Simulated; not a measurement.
# YGe (Cmcm): convergence with scf convergence dr2 threshold

Aim: find how far scf convergence dr2 threshold must go before the results for YGe settle, at LDA+U. This setting moves, with any that are tied to it; all else stays.

All numbers are computed with an electronic-structure code; they aren't measurements. Logs are shortened: lines on timing, memory, paths and dates and some standing lists are left out, and cuts for length are marked.

## Step 1: Starting point

Symmetry: Cmcm, No. 63, orthorhombic system. Conventional cell: a = 4.283 Å, b = 10.724 Å, c = 3.955 Å, α = 90.00°, β = 90.00°, γ = 90.00°. Y (site symmetry m2m) is surrounded by 7 Ge at 2.97 to 3.21 Å. Around Ge (site symmetry m2m) lie 2 Ge at 2.68 Å and 5 Y at 2.97 Å.

The cell comes from a database or a generator and needn't be the stable form of this composition.

## Step 2: With scf convergence dr2 threshold 0.01

File input.yaml:

```yaml
crystal:
  lattice:
    - [2.1412800099, -5.3621999791, 0.0]
    - [2.1412800099, 5.3621999791, 0.0]
    - [0.0, 0.0, 3.95459903]
  atoms:
    - { symbol: "Y", position: [0.86139415, 0.13860585, 0.25] }
    - { symbol: "Y", position: [0.13860585, 0.86139415, 0.75] }
    - { symbol: Ge, position: [0.58438231, 0.41561769, 0.25] }
    - { symbol: Ge, position: [0.41561769, 0.58438231, 0.75] }
hamiltonian:
  xc: lda
  pseudopotentials: { kind: paw, level: accurate }
  hubbard: { sites: [{ species: "Y", l: d, u_eff: 1.0 }] }
kpoints:
  mp_grid: { grid: [6, 6, 6] }
scf:
  occupations: { method: fermi_dirac, width: 0.05 }
  convergence: { dr2_threshold: 0.01 }
output:
  forces: true
  stress: true
  eigenvalues: true
```

Potentials or basis: built-in PAW earlier set.

Command:

```bash
$ dft run input.yaml --threads 2 --pin off --max-ram 5632MiB --backend cpu --events-out ev --progress --plain --runs-dir out
```

The program printed:

```text
Warning: scf.convergence.dr2_threshold = 1e-2 eV is looser than this run's default, which is 1e-7 eV or tighter. The error in the forces grows as the threshold's square root, so leave the key out unless less accurate forces are enough
Warning: output.stress: scf.convergence.dr2_threshold = 1e-2 eV is looser than the 4e-10 eV advised for a printed stress (1e-10 eV for each atom of the cell: 4). What an SCF threshold leaves in a stress goes as its square root, and in the free energy as the threshold itself, and one threshold admits the most on a small cell: of the crystals measured, under no hybrid functional and no lock of the moments, on runs that ended without the residual-converged pass, on stresses that held no estimate of that error, the worst erred by over 100 MPa in a component at 1e-7 eV an atom and by under 5 at 1e-10. Set scf.convergence.dr2_threshold to 4e-10 eV or tighter. The threshold is an SCF's pass mark: one that does not reach it within its budget of iterations ends unconverged, or closes short of it on a stop that the run arms, and scf.convergence.dr2_threshold's page says what that costs each kind of run
Warning: RAYON_NUM_THREADS=2 ignored (pool sized by the plan → 2); use --threads N
Y: projections on atomic orbitals take those of the free atom [Ar 3d10] 4s2 4p6 4d1 5s2 5p0, of charge +0.00 (hamiltonian.pseudopotentials.projection_atoms); the dataset's partial waves leave at most 3.5e-7 of an orbital's norm unspanned inside its sphere
Ge: projections on atomic orbitals take those of the free atom [Ar] 3d10 4s2 4p2, of charge +0.00 (hamiltonian.pseudopotentials.projection_atoms); the dataset's partial waves leave at most 2.3e-7 of an orbital's norm unspanned inside its sphere
Engine: dft, aarch64-unknown-linux-gnu
Pseudopotentials: kind: paw, level: accurate
Pseudopotential: Y, paw, valence charge 11, recommended cutoff 480 eV (high), Y.paw
Pseudopotential: Ge, paw, valence charge 14, recommended cutoff 560 eV (normal), Ge.paw#accurate
Functional definition: SPW92
  exchange = slater_x
  correlation = pw_c
Crystal: 4 atoms, lattice volume = 90.813 Å³
Basis set: ecut = 560 eV, 2743 PW (Γ)
Bands: 30, of which v1, the nominal top of the filled ones, is band 25 counted from 1 (24 counted from 0)
[... 38 lines left out ...]
  E_paw        = -8474.359291  (= ΣΔE_a, less E_core_relax)
  E_vpaw       = -476.221697  (= ΣTr[D̂ρ^β], less what the cores' own moments, if any, meet on the grid)
  E_core_relax = -0.037828  (the energy of the cores' relaxation)
  E_aug_tail   = 0.000047  (compensation charges beyond the density's cutoff)
  E_ewald      = -4500.582456
  E_core_change = 3.815960  (= ΣΔE_core)
  E_smearing   = -0.022264  (= −TS)
  E_closure    = 0.000000  (closes the sum)
  Σ components = -15925.856795   (vs F -15925.856795, Δ=0.00e0)
--- Forces (eV/Å), atoms counted from 1 ---
  atom   1  Y     -0.00000000    -0.05914601    -0.00000000
  atom   2  Y      0.00000000     0.05914601     0.00000000
  atom   3  Ge     0.00000000    -0.05221514     0.00000000
  atom   4  Ge    -0.00000000     0.05221514    -0.00000000
  max |Σ_I F_I| component: 0.00e0 eV/Å
--- Stress (GPa, compression-positive) ---
       -3.980107      -0.000000       0.000000
       -0.000000      -3.616581       0.000000
        0.000000       0.000000      -2.986593
  P = ⅓ Tr σ = -3.5278 GPa (-35.278 kbar)
--- Band table (eV; the first three rows and the last of 52) ---
  k-point 0: bands = ["-31.1510", "-31.1002", "-12.9366", "-12.8962", "-12.8383", "-12.8293", "-12.8160", "-12.8150", "-12.7939", "-12.7922", "-12.7594", "-12.7554", "-11.3894", "-11.2002", "-11.1930", "-11.1584", "-11.0494", "-11.0342", "0.5690", "4.3911", "8.5440", "9.5271", "10.1867", "10.6103", "11.8132", "12.0023", "12.9035", "13.9891", "14.1490", "14.2086"]
  k-point 1: bands = ["-31.1461", "-31.1025", "-12.9294", "-12.8893", "-12.8496", "-12.8328", "-12.8240", "-12.8208", "-12.7937", "-12.7856", "-12.7626", "-12.7576", "-11.3634", "-11.2142", "-11.1858", "-11.1491", "-11.0799", "-11.0694", "0.8485", "4.3992", "8.6182", "8.7611", "9.4320", "11.1821", "11.5108", "11.6614", "12.6401", "13.1738", "14.1891", "14.5540"]
  k-point 2: bands = ["-31.1333", "-31.1087", "-12.9089", "-12.8719", "-12.8637", "-12.8496", "-12.8451", "-12.8341", "-12.7887", "-12.7799", "-12.7671", "-12.7627", "-11.2952", "-11.2507", "-11.1768", "-11.1549", "-11.1331", "-11.1259", "1.6417", "3.9653", "7.7523", "9.1669", "9.3236", "10.1288", "10.2172", "11.2031", "13.3398", "13.6523", "14.7294", "14.9727"]
  k-point 51: bands = ["-31.1151", "-31.1151", "-12.8785", "-12.8785", "-12.8581", "-12.8581", "-12.8555", "-12.8555", "-12.7845", "-12.7845", "-12.7675", "-12.7675", "-11.4032", "-11.4032", "-11.1355", "-11.1355", "-11.0510", "-11.0510", "3.0783", "3.0783", "7.2302", "7.2302", "9.8944", "9.8944", "11.3854", "11.3854", "13.4266", "13.4266", "13.8591", "13.8591"]
Occupation matrices written to <dir>
```

Wall time 7 s (2 threads of Arm Neoverse V2, shared host); peak memory 0.69 GiB.

Results:

| Quantity | Value |
| --- | --- |
| Free energy | -15925.8568 eV |
| Pressure | -3.5 GPa |
| Largest force | 0.059 eV/Å |
| Band gap on the k mesh | none (metal or under the smearing width) |

## Step 3: With scf convergence dr2 threshold 0.001

input.yaml, as its differences from that of step 2:

```diff
@@ -18,3 +18,3 @@
   occupations: { method: fermi_dirac, width: 0.05 }
-  convergence: { dr2_threshold: 0.01 }
+  convergence: { dr2_threshold: 0.001 }
 output:
```

Potentials or basis: built-in PAW earlier set.

Command:

```bash
$ dft run input.yaml --threads 2 --pin off --max-ram 5632MiB --backend cpu --events-out ev --progress --plain --runs-dir out
```

It took 7.3 s on 2 threads of Arm Neoverse V2, shared host; peak memory 0.69 GiB.

Results:

```
Free energy            : -15925.8568 eV
Pressure               : -3.5 GPa
Largest force          : 0.059 eV/Å
Band gap on the k mesh : none (metal or under the smearing width)
```

## Step 4: With scf convergence dr2 threshold 0.0001

input.yaml, as its differences from that of step 3:

```diff
@@ -18,3 +18,3 @@
   occupations: { method: fermi_dirac, width: 0.05 }
-  convergence: { dr2_threshold: 0.001 }
+  convergence: { dr2_threshold: 0.0001 }
 output:
```

Command:

```bash
$ dft run input.yaml --threads 2 --pin off --max-ram 5632MiB --backend cpu --events-out ev --progress --plain --runs-dir out
```

It took 7.8 s on 2 threads of Arm Neoverse V2, shared host; peak memory 0.69 GiB.

Results:

| Quantity | Value |
| --- | --- |
| Free energy | -15925.8568 eV |
| Pressure | -3.5 GPa |
| Largest force | 0.062 eV/Å |
| Band gap on the k mesh | none (metal or under the smearing width) |

## Step 5: With scf convergence dr2 threshold 1e-05

input.yaml, as its differences from that of step 4:

```diff
@@ -18,3 +18,3 @@
   occupations: { method: fermi_dirac, width: 0.05 }
-  convergence: { dr2_threshold: 0.0001 }
+  convergence: { dr2_threshold: 1.0e-05 }
 output:
```

Command:

```bash
$ dft run input.yaml --threads 2 --pin off --max-ram 5632MiB --backend cpu --events-out ev --progress --plain --runs-dir out
```

It took 7.9 s on 2 threads of Arm Neoverse V2, shared host; peak memory 0.69 GiB.

Results:

```yaml
Free_energy: -15925.8568 eV
Pressure: -3.5 GPa
Largest_force: 0.063 eV/Å
Band_gap_on_the_k_mesh: none (metal or under the smearing width)
```

## Step 6: With scf convergence dr2 threshold 1e-06

input.yaml, as its differences from that of step 5:

```diff
@@ -18,3 +18,3 @@
   occupations: { method: fermi_dirac, width: 0.05 }
-  convergence: { dr2_threshold: 1.0e-05 }
+  convergence: { dr2_threshold: 1.0e-06 }
 output:
```

Potentials or basis: built-in PAW earlier set.

Command:

```bash
$ dft run input.yaml --threads 2 --pin off --max-ram 5632MiB --backend cpu --events-out ev --progress --plain --runs-dir out
```

Run time: 8.2 s. Hardware: 2 threads of Arm Neoverse V2, shared host; peak memory 0.69 GiB.

The run converged. Its results:

```yaml
Free_energy: -15925.8568 eV
Pressure: -3.5 GPa
Largest_force: 0.062 eV/Å
Band_gap_on_the_k_mesh: none (metal or under the smearing width)
```

## Step 7: With scf convergence dr2 threshold 1e-07

input.yaml, as its differences from that of step 6:

```diff
@@ -18,3 +18,3 @@
   occupations: { method: fermi_dirac, width: 0.05 }
-  convergence: { dr2_threshold: 1.0e-06 }
+  convergence: { dr2_threshold: 1.0e-07 }
 output:
```

Command:

```bash
$ dft run input.yaml --threads 2 --pin off --max-ram 5632MiB --backend cpu --events-out ev --progress --plain --runs-dir out
```

Wall time 8.5 s (2 threads of Arm Neoverse V2, shared host); peak memory 0.69 GiB.

Results (log left out):

| Property | Result |
| --- | --- |
| Free energy | -15925.8568 eV |
| Pressure | -3.5 GPa |
| Largest force | 0.062 eV/Å |
| Band gap on the k mesh | none (metal or under the smearing width) |

## Step 8: With scf convergence dr2 threshold 1e-09

input.yaml, as its differences from that of step 7:

```diff
@@ -18,3 +18,3 @@
   occupations: { method: fermi_dirac, width: 0.05 }
-  convergence: { dr2_threshold: 1.0e-07 }
+  convergence: { dr2_threshold: 1.0e-09 }
 output:
```

Command:

```bash
$ dft run input.yaml --threads 2 --pin off --max-ram 5632MiB --backend cpu --events-out ev --progress --plain --runs-dir out
```

Run time: 10 s. Hardware: 2 threads of Arm Neoverse V2, shared host; peak memory 0.7 GiB.

It converged, with:

```yaml
Free_energy: -15925.8568 eV
Pressure: -3.5 GPa
Largest_force: 0.062 eV/Å
Band_gap_on_the_k_mesh: none (metal or under the smearing width)
```

## Step 9: With scf convergence dr2 threshold 1e-11

input.yaml, as its differences from that of step 8:

```diff
@@ -18,3 +18,3 @@
   occupations: { method: fermi_dirac, width: 0.05 }
-  convergence: { dr2_threshold: 1.0e-09 }
+  convergence: { dr2_threshold: 1.0e-11 }
 output:
```

Potentials or basis: built-in PAW earlier set.

Command:

```bash
$ dft run input.yaml --threads 2 --pin off --max-ram 5632MiB --backend cpu --events-out ev --progress --plain --runs-dir out
```

Run time: 11 s. Hardware: 2 threads of Arm Neoverse V2, shared host; peak memory 0.69 GiB.

The run converged. Its results:

```
Free energy            : -15925.8568 eV
Pressure               : -3.5 GPa
Largest force          : 0.062 eV/Å
Band gap on the k mesh : none (metal or under the smearing width)
```

## Step 10: Summary

```
scf convergence dr2 threshold  energy less the tightest run, at zero smearing (meV/atom)  largest force (eV/Å)  SCF cycles  CPU time (s)  peak memory (GiB)
                         0.01                                                       0.01                 0.059           5            14               0.69
                        0.001                                                       0.01                 0.059           5            14               0.69
                       0.0001                                                       0.00                 0.062           6            15               0.69
                        1e-05                                                       0.00                 0.063           6            15               0.69
                        1e-06                                                       0.00                 0.062           7            16               0.69
                        1e-07                                                       0.00                 0.062           8            17               0.69
                        1e-09                                                       0.00                 0.062           9            20                0.7
                        1e-11                                                       0.00                 0.062          11            22               0.69
```

Against the tightest run, the energy stays within 1 meV/atom from 0.01 on; the largest force stays within 0.005 eV/Å from 0.01 on. The tightest run that finished is the yardstick and may itself not be fully converged.

Caveats: U without spin polarisation on a metal has little footing; the PAW data sets come from PBE, with cores solved anew for the run's functional, which leaves a small shift of forces and pressure; the U is typed as a test and isn't derived for this compound.
